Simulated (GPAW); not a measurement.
TaP: equation of state with PBEsol

TaP:

```
CELL_PARAMETERS angstrom
-1.66250 1.66250 5.70070
1.66250 -1.66250 5.70070
1.66250 1.66250 -5.70070
ATOMIC_POSITIONS crystal
Ta 0.74958 0.74958 0.00000
Ta 0.49958 0.99958 0.50000
P 0.16642 0.16642 0.00000
P 0.91642 0.41642 0.50000
```

The cell is a database's computed one.

```
Program             : GPAW 26.7.0
Task                : equation of state
Functional          : PBEsol
Potentials or basis : PAW data sets generated in the run's folder for this functional
Cutoff              : 600 eV
Basis               : pw
k mesh              : 11 × 11 × 11
Occupations         : fermi-dirac, width 0.05 eV
Spin                : no spin polarisation
Ranks               : 4
Maxiter             : 150
Eos scales          : [0.94, 0.96, 0.98, 1.0, 1.02, 1.04, 1.06]
```

```yaml
Equilibrium_volume: 15.50 Å³/atom
Bulk_modulus_at_fixed_shape_and_positions: 221 GPa
Pressure_derivative_of_the_bulk_modulus: 4.3
```

Energy against volume, from the lowest point:
| volume (Å³/atom) | energy (meV/atom) |
| --- | --- |
| 14.811 | 22.69 |
| 15.126 | 6.33 |
| 15.441 | 0.00 |
| 15.756 | 2.70 |
| 16.071 | 13.52 |
| 16.386 | 31.63 |
| 16.702 | 56.29 |

Wall time 17 min on 4 MPI ranks on Arm Neoverse V2, with other jobs on the host, peak memory 0.53 GiB a rank.

Caveat: the cell was scaled at fixed shape and fractional positions, which overstates the stiffness of a crystal with free parameters, most of all of layers and chains; the program warned that so skewed a cell can give wrong results. The run has no spin-orbit coupling, so splittings on Ta are missing.
